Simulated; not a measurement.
**SnS (F-43m): comparison of functionals at one structure in Python**

How far apart do the functionals lie for SnS (F-43m) at one structure? Wanted for SnS (F-43m): a comparison of functionals at one structure.

Computed with the Python package of the program. The levels of theory stand in the script.

## 1. Starting point

It takes space group F-43m (No. 216, cubic). The conventional cell has a = 6.530 Å, b = 6.530 Å, c = 6.530 Å, α = 90.00°, β = 90.00°, γ = 90.00°. Sn (site symmetry -43m) has 4 S at 2.83 Å as nearest neighbours. S (site symmetry -43m) has 4 Sn at 2.83 Å as nearest neighbours.

The script holds or builds the structure itself.

## 2. Script

File xc_sns.py:

```python
from dataclasses import dataclass
import warnings

import dft as az
from ase import Atoms


@dataclass
class RunConfig:
    filling: str = "fermi_dirac"


settings = RunConfig()

warnings.simplefilter("ignore", az.DeckWarning)

atoms = Atoms(
    ["Sn", "S"],
    scaled_positions=[
        [0.0, 0.0, 0.0],
        [0.75, 0.75, 0.75],
    ],
    cell=[
        [0.0, 3.265142, 3.265142],
        [3.265142, 0.0, 3.265142],
        [3.265142, 3.265142, 0.0],
    ],
    pbc=True,
)
system = az.Crystal.from_ase(atoms)

model = (
    system.calculation()
    .kpoints(6)
    .occupations(settings.filling)
    .stress()
)

rows = []
for value in ["pbesol", "lda", "blyp"]:
    rep = model.functional(value).run(threads=1).report
    rows.append((value, rep["free_energy_ev"] / len(rep["lattice"]["sites"]), rep["n_iterations"], sum(rep["stress_gpa"][i][i] for i in range(3)) / 3, rep["n_kpoints"]))

print("  functional   F/atom (eV)    iterations       P (GPa)      k-points")
for row in rows:
    print(f"{str(row[0]):>12s}  {row[1]:12.5f}  {row[2]:12d}  {row[3]:12.3f}  {row[4]:12d}")
```

## 3. The run

Started as:

```sh
> python xc_sns.py
```

What it wrote:

```text
  functional   F/atom (eV)    iterations       P (GPa)      k-points
      pbesol   -3417.43903             7        -1.871            16
         lda   -3374.58110             7        -2.976            16
        blyp   -3473.91682             7         1.888            16
```

Run time: 6.5 s. Hardware: 1 thread of Arm Neoverse V2, shared host; peak memory 0.39 GiB.

## 4. The engine's runs

From the records of these 3 runs:

```csv
run,functional,energy (eV/atom),pressure (GPa),SCF cycles,CPU time (s)
1,pbesol,-3417.4390,-1.87,7,2
2,lda,-3374.5811,-2.98,7,1.7
3,blyp,-3473.9168,1.89,7,1.8
```

Energies are free energies F = E - TS of the smeared occupations. Totals under unlike functionals or potentials can't be compared directly.

## 5. Outcome

| quantity | value |
| --- | --- |
| runs compared | 3 |
| pressure at this cell | -3.0 (lda) to 1.9 GPa (blyp) |

From lowest to highest: LDA (-3.0 GPa), PBEsol (-1.9 GPa) and BLYP (1.9 GPa). At a fixed cell a lower pressure usually means a smaller equilibrium volume, so LDA prefers the smallest cell and BLYP the largest. Reading the output:
- Pressure is positive in compression.
- This cell is a computed structure, which may not be the phase found in nature.
- Total energies of different functionals can't be compared; pressures, moments and gaps at this one structure can.
